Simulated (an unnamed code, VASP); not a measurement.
This is a calculation of CdTe for the unnamed code.

File input.yaml:

```yaml
crystal:
  lattice:
    - [4.7241386001, 0.0, 0.0]
    - [-2.3620693001, 4.0912240387, 0.0]
    - [0.0, 0.0, 7.7515373323]
  atoms:
    - { symbol: Te, position: [0.6666666667, 0.3333333333, 0.87463544] }
    - { symbol: Te, position: [0.3333333333, 0.6666666667, 0.37463544] }
    - { symbol: Cd, position: [0.6666666667, 0.3333333333, 0.50036456] }
    - { symbol: Cd, position: [0.3333333333, 0.6666666667, 0.00036456] }
hamiltonian:
  xc: pbe
  pseudopotentials: { kind: paw }
kpoints:
  mp_grid: { grid: [7, 7, 4] }
scf:
  occupations: { method: fermi_dirac, width: 0.05 }
output:
  forces: true
  stress: true
  eigenvalues: true
```

Potentials or basis: unnamed-code PAW.

Command:

```sh
$ dft run input.yaml --threads 2 --pin off --max-ram 5120MiB --backend cpu --events-out ev --progress --plain --runs-dir out
```

Q: Translate it to VASP 6.6.1. Potentials there: VASP PAW PBE potentials, release 64 (Te, Cd).

A: As run (the cutoff follows the program's own potentials):

File INCAR:

```
SYSTEM = CdTe
PREC = Accurate
ENCUT = 520
EDIFF = 1E-7
ISMEAR = -1
SIGMA = 0.05
LREAL = .FALSE.
LASPH = .TRUE.
NELM = 80
ALGO = Normal
ISIF = 2
LWAVE = .FALSE.
LCHARG = .FALSE.
GGA = PE
NBANDS = 26
```

The input KPOINTS:

```
regular mesh
0
G
  7 7 4
  0 0 0
```

File POSCAR:

```
CdTe
1.0
    4.7241386001      0.0000000000      0.0000000000
   -2.3620693001      4.0912240387      0.0000000000
    0.0000000000      0.0000000000      7.7515373323
Te Cd
2 2
Direct
    0.6666666667      0.3333333333      0.8746354400
    0.3333333333      0.6666666667      0.3746354400
    0.6666666667      0.3333333333      0.5003645600
    0.3333333333      0.6666666667      0.0003645600
```

Potentials or basis: VASP PAW PBE potentials, release 64 (Te, Cd).

Launch:

```sh
$ cat potpaw_PBE.64/Te/POTCAR potpaw_PBE.64/Cd/POTCAR > POTCAR
$ mpirun -np 1 vasp_std > vasp.out
```

Both were run:

|  | VASP | unnamed code | unnamed code less VASP |
| --- | --- | --- | --- |
| gap on the k mesh at the Fermi level (eV) | 0.51 | 0.52 | +0.004 |
| least direct gap on the mesh (eV) | 0.51 | 0.52 | +0.004 |
| pressure (GPa) | -1.0 | -1.0 | -0.09 |
| rms of the force components (eV/Å) | 0.004 | 0.004 | 0.0000 |

Atom by atom the forces differ by 0.000 eV/Å (rms over components). The two sets of potentials don't hold the same shells in valence.

Caveats: spin-orbit coupling is left out, which moves the levels of the heavy elements; odd divisions of the mesh miss points on the zone boundary, where band edges often lie, so the gap on the mesh can be too wide (unnamed code).

Cost of the runs:

|  | unnamed code | VASP |
| --- | --- | --- |
| wall time | 6.6 s | not given |
| run on | 2 threads | 1 core |
| processor | Arm Neoverse V1 | Intel Xeon Platinum 8488C (Sapphire Rapids) |
| launch command | `dft run input.yaml --threads 2 --pin off --max-ram 5120MiB --backend cpu --events-out ev --progress --plain --runs-dir out` | `mpirun -np 1 vasp_std > vasp.out` |

Each run was timed once on a host shared with other jobs, which can slow it. A run may also have computed things that aren't shown. The unnamed code was a development build.
